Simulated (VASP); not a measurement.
# ScAg (Pm-3m) in VASP: a series of runs

ScAg is run at these levels: LDA; tasks: single point, relaxation of cell and atoms.

Everything below comes from runs of VASP 6.6.1. Logs are shortened: lines on timing, memory, paths and dates and some standing lists are left out, and cuts for length are marked.

## 1. The cell of the first run

The structure is cubic, space group Pm-3m (No. 221). The conventional cell has a = 3.339 Å, b = 3.339 Å, c = 3.339 Å, α = 90.00°, β = 90.00°, γ = 90.00°. Within 3.8 Å of Sc (site symmetry m-3m) lie 8 Ag at 2.89 Å and 6 Sc at 3.34 Å. Within 3.8 Å of Ag (site symmetry m-3m) lie 8 Sc at 2.89 Å and 6 Ag at 3.34 Å.

## 2. Single point, LDA

Contents of INCAR:

```
SYSTEM = ScAg
PREC     = Accurate       ! precision mode
ENCUT    = 520            ! plane-wave cutoff, eV
EDIFF    = 1E-7           ! SCF threshold, eV
ISMEAR   = 0              ! smearing method
SIGMA    = 0.1            ! smearing width, eV
LREAL    = .FALSE.        ! projectors in reciprocal space
LASPH    = .TRUE.         ! aspherical terms in the spheres
NELM     = 100            ! most SCF steps
ALGO     = Normal         ! electronic algorithm
ISIF     = 2              ! what is computed and relaxed
LWAVE    = .FALSE.        ! write WAVECAR
LCHARG   = .FALSE.        ! write CHGCAR
NBANDS   = 18             ! bands
```

Contents of KPOINTS:

```
regular mesh
0
G
  12 12 12
  0 0 0
```

Contents of POSCAR:

```
ScAg
1.0
    3.3390573908      0.0000000000      0.0000000000
    0.0000000000      3.3390573908      0.0000000000
    0.0000000000      0.0000000000      3.3390573908
Sc Ag
1 1
Direct
    0.5000000000      0.5000000000      0.5000000000
    0.0000000000      0.0000000000      0.0000000000
```

Potentials or basis: VASP PAW LDA potentials, release 64 (Sc_sv, Ag).

Run with:

```sh
cat potpaw_LDA.64/Sc_sv/POTCAR potpaw_LDA.64/Ag/POTCAR > POTCAR
mpirun -np 1 vasp_std > vasp.out
```

OUTCAR:

```text
SYSTEM = ScAg
   PREC = Accurate
   ENCUT = 520
   EDIFF = 1E-7
   ISMEAR = 0
   LREAL = .FALSE.
   LASPH = .TRUE.
   NELM = 100
   ISIF = 2

 ion  position               nearest neighbor table
   1  0.500  0.500  0.500-   2 2.89   2 2.89   2 2.89   2 2.89   2 2.89   2 2.89   2 2.89   2 2.89

   2  0.000  0.000  0.000-   1 2.89   1 2.89   1 2.89   1 2.89   1 2.89   1 2.89   1 2.89   1 2.89

  LATTYP: Found a simple cubic cell.
 ALAT       =     3.3390573908

  Lattice vectors:

 A1 = (   3.3390573908,   0.0000000000,   0.0000000000)
 A2 = (   0.0000000000,   3.3390573908,   0.0000000000)
 A3 = (   0.0000000000,   0.0000000000,   3.3390573908)

Analysis of symmetry for initial positions (statically):
=====================================================================
 Subroutine PRICEL returns:
 Original cell was already a primitive cell.

 Routine SETGRP: Setting up the symmetry group for a
 simple cubic supercell.

 Subroutine GETGRP returns: Found 48 space group operations
 (whereof 48 operations were pure point group operations)
 out of a pool of 48 trial point group operations.

The static configuration has the point symmetry O_h .

Analysis of symmetry for dynamics (positions and initial velocities):
=====================================================================
 Subroutine PRICEL returns:
 Original cell was already a primitive cell.

 Routine SETGRP: Setting up the symmetry group for a
 simple cubic supercell.

 Subroutine GETGRP returns: Found 48 space group operations
 (whereof 48 operations were pure point group operations)
 out of a pool of 48 trial point group operations.

The dynamic configuration has the point symmetry O_h .

 Subroutine INISYM returns: Found 48 space group operations
 (whereof 48 operations are pure point group operations),
 and found     1 'primitive' translations

----------------------------------------------------------------------------------------

                                     Primitive cell

  volume of cell :      37.2282

  direct lattice vectors                    reciprocal lattice vectors
     3.339057391  0.000000000  0.000000000     0.299485718  0.000000000  0.000000000
     0.000000000  3.339057391  0.000000000     0.000000000  0.299485718  0.000000000
     0.000000000  0.000000000  3.339057391     0.000000000  0.000000000  0.299485718

  length of vectors
     3.339057391  3.339057391  3.339057391     0.299485718  0.299485718  0.299485718

  position of ions in fractional coordinates (direct lattice)
     0.500000000  0.500000000  0.500000000
     0.000000000  0.000000000  0.000000000

  ion indices of the primitive-cell ions
   primitive index   ion index
                 1           1
                 2           2

----------------------------------------------------------------------------------------

 KPOINTS: regular mesh

Automatic generation of k-mesh.
 Grid dimensions read from file:
 generate k-points for:   12   12   12

 Generating k-lattice:

  Cartesian coordinates                     Fractional coordinates (reciprocal lattice)
     0.024957143  0.000000000  0.000000000     0.083333333  0.000000000  0.000000000
     0.000000000  0.024957143  0.000000000     0.000000000  0.083333333  0.000000000
     0.000000000  0.000000000  0.024957143     0.000000000  0.000000000  0.083333333

  Length of vectors
     0.024957143  0.024957143  0.024957143

  Shift w.r.t. Gamma in fractional coordinates (k-lattice)
     0.000000000  0.000000000  0.000000000

 Subroutine IBZKPT returns following result:
 ===========================================

 Found     84 irreducible k-points:

 Following reciprocal coordinates:
            Coordinates               Weight
  0.000000  0.000000  0.000000      1.000000
  0.083333  0.000000  0.000000      6.000000
  0.166667  0.000000  0.000000      6.000000
  0.250000  0.000000  0.000000      6.000000
  0.333333  0.000000  0.000000      6.000000
  0.416667  0.000000  0.000000      6.000000
[... 16 lines left out ...]
  0.333333  0.333333  0.000000     12.000000
  0.416667  0.333333  0.000000     24.000000
 [... further k-points ...]
   k-points           NKPTS =     84   k-points in BZ     NKDIM =     84   number of bands    NBANDS=     18
   number of dos      NEDOS =    301   number of ions     NIONS =      2
   total plane-waves  NPLWV =  21952
   dimension x,y,z NGX =    28 NGY =   28 NGZ =   28
   dimension x,y,z NGXF=    56 NGYF=   56 NGZF=   56
   ions per type =               1   1
   NGX,Y,Z   is equivalent  to a cutoff of  13.94, 13.94, 13.94 a.u.
   NGXF,Y,Z  is equivalent  to a cutoff of  27.88, 27.88, 27.88 a.u.
 SYSTEM =  ScAg
   PREC   = accura    normal or accurate (medium, high low for compatibility)
   ISTART =      0    job   : 0-new  1-cont  2-samecut
   ICHARG =      2    charge: 1-file 2-atom 10-const
   ISPIN  =      1    spin polarized calculation?
   LNONCOLLINEAR =      F non collinear calculations
   LSORBIT =      F    spin-orbit coupling
   LASPH  =      T    aspherical Exc in radial PAW
   ENCUT  =  520.0 eV  38.22 Ry    6.18 a.u.   6.21  6.21  6.21*2*pi/ulx,y,z
   NELM   =    100;   NELMIN=  2; NELMDL= -5     # of ELM steps
   EDIFF  = 0.1E-06   stopping-criterion for ELM
   LREAL  =      F    real-space projection
   EDIFFG = 0.1E-05   stopping-criterion for IOM
   NSW    =      0    number of steps for IOM
   IBRION =     -1    ionic relax: 0-MD 1-quasi-New 2-CG
   NFREE  =      0    steps in history (QN), initial steepest desc. (CG)
   ISIF   =      2    stress and relaxation
   ISYM   =      2    0-nonsym 1-usesym 2-fastsym
   POTIM  = 0.5000    time-step for ionic-motion
   TEBEG  =    0.0;   TEEND  =   0.0 temperature during run
   PSTRESS=    0.0 pullay stress
   NELECT =      22.0000    total number of electrons
   NUPDOWN=      -1.0000    fix difference up-down
   EMIN   =  10.00;   EMAX   =-10.00  energy-range for DOS
   EFERMI =   0.00;   METHOD = LEGACY
   ISMEAR =     0;   SIGMA  =   0.10  broadening in eV -4-tet -1-fermi 0-gaus
   EFERMI_NEDOS =   21; number of points for ismear=-14 and -15
   IALGO  =     38    algorithm
   IMIX   =      4    mixing-type and parameters
     AMIX     =   0.40;   BMIX     =  1.00
     AMIX_MAG =   1.60;   BMIX_MAG =  1.00
  volume/ion in A,a.u.               =      18.61       125.61
  Fermi-wavevector in a.u.,A,eV,Ry     =   1.373805  2.596115 25.678832  1.887341
  Thomas-Fermi vector in A             =   2.499289
   LORBIT       =      0    0 simple, 1 ext, 2 COOP (PROOUT), +10 PAW based schemes
   GGA     = CA    functional components
   LHFCALC =     F    Hartree Fock is set to
   AEXX    =    0.0000 exact exchange contribution
   IVDW    =     0    specifies the selected vdW correction
   LEPSILON=     F    determine dielectric tensor
   LRPA    =     F    only Hartree local field effects (RPA)
 non-spin polarized calculation
 Gauss-broadening in eV      SIGMA  =   0.10
  energy-cutoff  :      520.00
  volume of cell :       37.23
 maximum number of plane-waves:      1024
 NGX is ok and might be reduce to    28
   NGX = 13   NGY = 13   NGZ = 13

 number of electron      21.9999996 magnetization

 Free energy of the ion-electron system (eV)
  ---------------------------------------------------
  ext. energy  EPLUGINS =         0.00000000
  ---------------------------------------------------
  free energy    TOTEN  =       -11.13825234 eV

  energy without entropy =      -11.13335107  energy(sigma->0) =      -11.13580170

 E-fermi :   6.8109     XC(G=0): -11.7388

 val. band max:        6.7796083256   @ k =   0.5000   0.0000   0.0000
 cond. band min:       6.8207873090   @ k =   0.4167   0.0000   0.0000
 fundamental gap:      0.0411789834
 Fermi energy:         6.8108885576

 k-point     1 :       0.0000    0.0000    0.0000
  band No.  band energies     occupation
      1     -42.4962      2.00000
      2     -21.3839      2.00000
      3     -21.3839      2.00000
      4     -21.3839      2.00000
      5      -0.3255      2.00000
      6       0.7624      2.00000
[... 10 lines left out ...]
     17      13.4532      0.00000
     18      13.4532      0.00000

 k-point     2 :       0.0833    0.0000    0.0000
  band No.  band energies     occupation
      1     -42.4950      2.00000
      2     -21.3970      2.00000
      3     -21.3830      2.00000
      4     -21.3830      2.00000
      5      -0.2124      2.00000
      6       0.7855      2.00000
[... 10 lines left out ...]
     17      13.7726      0.00000
     18      13.7726      0.00000

 k-point     3 :       0.1667    0.0000    0.0000
  band No.  band energies     occupation
      1     -42.4919      2.00000
      2     -21.4328      2.00000
      3     -21.3806      2.00000
      4     -21.3806      2.00000
      5       0.1097      2.00000
      6       0.8499      2.00000
[... 10 lines left out ...]
     17      14.5859      0.00000
     18      14.5859      0.00000

 k-point     4 :       0.2500    0.0000    0.0000
  band No.  band energies     occupation
      1     -42.4875      2.00000
      2     -21.4814      2.00000
      3     -21.3774      2.00000
      4     -21.3774      2.00000
      5       0.5586      2.00000
      6       0.9413      2.00000
[... 375 lines left out ...]
      4     -21.3615      2.00000
      5       1.0601      2.00000
      6       1.0602      2.00000
[... 10 lines left out ...]
     17      14.9927      0.00000
     18      15.8455      0.00000

 k-point    23 :       0.3333    0.3333    0.0000
  band No.  band energies     occupation
      1     -42.4712      2.00000
      2     -21.5128      2.00000
      3     -21.5058      2.00000
      4     -21.3611      2.00000
      5       0.9385      2.00000
      6       1.0516      2.00000
[... 10 lines left out ...]
     17      13.3625      0.00000
     18      16.4083      0.00000

 k-point    24 :       0.4167    0.3333    0.0000
  band No.  band energies     occupation
      1     -42.4683      2.00000
      2     -21.5419      2.00000
      3     -21.5043      2.00000
      4     -21.3579      2.00000
      5       0.8772      2.00000
      6       1.0187      2.00000
[... 10 lines left out ...]
     17      13.6560      0.00000
     18      15.3476      0.00000

 [... further k-points ...]

------------------------ aborting loop because EDIFF is reached ----------------------------------------

  FORCE on cell =-STRESS in cart. coord.  units (eV):
  Direction    XX          YY          ZZ          XY          YZ          ZX
  --------------------------------------------------------------------------------------
  -------------------------------------------------------------------------------------
  Total        0.0652183      0.0652183      0.0652183      0.0000000      0.0000000     -0.0000000
  in kB        2.8067785      2.8067785      2.8067785      0.0000000      0.0000000     -0.0000000
  external PRESSURE =       2.8067785 kB  Pullay stress =       0.0000000 kB

 VOLUME and BASIS-vectors are now :
 -----------------------------------------------------------------------------
  energy-cutoff  :      520.00
  volume of cell :       37.23
      direct lattice vectors                 reciprocal lattice vectors
     3.339057391  0.000000000  0.000000000     0.299485718  0.000000000  0.000000000
     0.000000000  3.339057391  0.000000000     0.000000000  0.299485718  0.000000000
     0.000000000  0.000000000  3.339057391     0.000000000  0.000000000  0.299485718

 POSITION                                       TOTAL-FORCE (eV/Angst)
 -----------------------------------------------------------------------------------
      1.66953      1.66953      1.66953         0.000000      0.000000      0.000000
      0.00000      0.00000      0.00000         0.000000      0.000000      0.000000
 -----------------------------------------------------------------------------------
    total drift:                               -0.000000      0.000000      0.000000

  FREE ENERGIE OF THE ION-ELECTRON SYSTEM (eV)
  ---------------------------------------------------
  free  energy   TOTEN  =       -11.1382523358 eV

  energy  without entropy=      -11.1333510732  energy(sigma->0) =      -11.13580170
```

Wall time 36 s (1 thread of Intel Xeon Platinum 8488C (Sapphire Rapids), shared host); peak memory 0.18 GiB.

Results:

```yaml
Free_energy: -11.1383 eV
Pressure: 0.3 GPa
Band_gap_on_the_k_mesh: zero (bands 11 and 12 overlap by 1.94 eV)
```

Levels at points of the mesh, in eV from the Fermi level:
```tsv
k point	band 8	band 9	band 10	band 11	band 12	band 13	band 14	band 15
(0.00, 0.00, 0.00)	-4.90	-4.90	-4.90	0.54	0.54	2.86	2.86	2.86
(0.50, 0.00, 0.00)	-5.13	-4.76	-3.35	-2.45	-0.03	1.11	1.11	2.57
(0.50, 0.50, 0.00)	-5.38	-4.30	-1.88	0.07	0.07	0.94	2.46	2.46
(0.50, 0.50, 0.50)	-4.28	-4.28	-1.40	-1.40	-1.40	3.40	3.40	3.91
```

## 3. Relaxation of cell and atoms, LDA

This run uses another cell than the first one, of 20.30 Å³/atom.

Contents of INCAR:

```
SYSTEM = ScAg
ALGO     = Fast           ! electronic algorithm
EDIFF    = 1E-7           ! SCF threshold, eV
EDIFFG   = -0.005         ! ionic threshold
ENCUT    = 600            ! plane-wave cutoff, eV
IBRION   = 2              ! ionic algorithm
ISIF     = 3              ! what is computed and relaxed
ISMEAR   = 0              ! smearing method
LASPH    = .True.         ! aspherical terms in the spheres
LCHARG   = .False.        ! write CHGCAR
LREAL    = .False.        ! projectors in reciprocal space
LWAVE    = .False.        ! write WAVECAR
NELM     = 100            ! most SCF steps
NSW      = 70             ! ionic steps
PREC     = Accurate       ! precision mode
SIGMA    = 0.1            ! smearing width, eV
```

Contents of KPOINTS:

```
k-points
0
Gamma
  12 12 12
  0 0 0
```

Contents of POSCAR:

```
ScAg
1.0
    3.4370559181      0.0000000000      0.0000000000
    0.0000000000      3.4370559181      0.0000000000
    0.0000000000      0.0000000000      3.4370559181
Sc Ag
1 1
Direct
    0.5000000000      0.5000000000      0.5000000000
    0.0000000000      0.0000000000      0.0000000000
```

Potentials or basis: VASP PAW LDA potentials, release 64 (Sc_sv, Ag).

Run with:

```sh
cat potpaw_LDA.64/Sc_sv/POTCAR potpaw_LDA.64/Ag/POTCAR > POTCAR
mpirun -np 1 vasp_std > vasp.out
```

Wall time 2.2 min (1 thread of Intel Xeon Platinum 8488C (Sapphire Rapids), shared host); peak memory 0.2 GiB.

It converged, with:

- Free energy: -11.1389 eV
- Relaxed volume: 18.68 Å³/atom
- Relaxed cell: a = 3.343 Å, b = 3.343 Å, c = 3.343 Å, α = 90.00°, β = 90.00°, γ = 90.00°
- Space group after relaxing (to 0.1 Å): Pm-3m (No. 221)
- Energy gained by relaxing: 38.8 meV/atom
- Ionic steps: 3
- Pressure after relaxing: 0.0 GPa
- Band gap on the k mesh: zero (bands 11 and 12 overlap by 1.93 eV)

Step by step:
```tsv
step	energy change (eV)	largest force (eV/Å)	pressure (GPa)	volume (Å³)
1	0.0000	0.0000	-7.06	40.60
2	-0.0484	0.0000	5.54	35.57
3	-0.0776	0.0000	0.00	37.35
```

Final structure:
```yaml
crystal:
  lattice:
    - [3.34276, 0.00000, 0.00000]
    - [0.00000, 3.34276, 0.00000]
    - [0.00000, 0.00000, 3.34276]
  atoms:
    - { symbol: Sc, position: [0.50000, 0.50000, 0.50000] }
    - { symbol: Ag, position: [0.00000, 0.00000, 0.00000] }
```

Levels at points of the mesh, in eV from the Fermi level:
| k point | band 8 | band 9 | band 10 | band 11 | band 12 | band 13 | band 14 | band 15 |
| --- | --- | --- | --- | --- | --- | --- | --- | --- |
| (0.00, 0.00, 0.00) | -4.89 | -4.89 | -4.89 | 0.54 | 0.54 | 2.85 | 2.85 | 2.85 |
| (0.50, 0.00, 0.00) | -5.12 | -4.75 | -3.34 | -2.45 | -0.03 | 1.11 | 1.11 | 2.56 |
| (0.50, 0.50, 0.00) | -5.36 | -4.30 | -1.88 | 0.06 | 0.06 | 0.94 | 2.45 | 2.45 |
| (0.50, 0.50, 0.50) | -4.27 | -4.27 | -1.39 | -1.39 | -1.39 | 3.38 | 3.38 | 3.89 |

LDA usually gives volumes a few per cent too small. Zero-point motion and thermal expansion aren't in these numbers.

The gap in the log of VASP goes by the Fermi energy; the results here count the filled bands.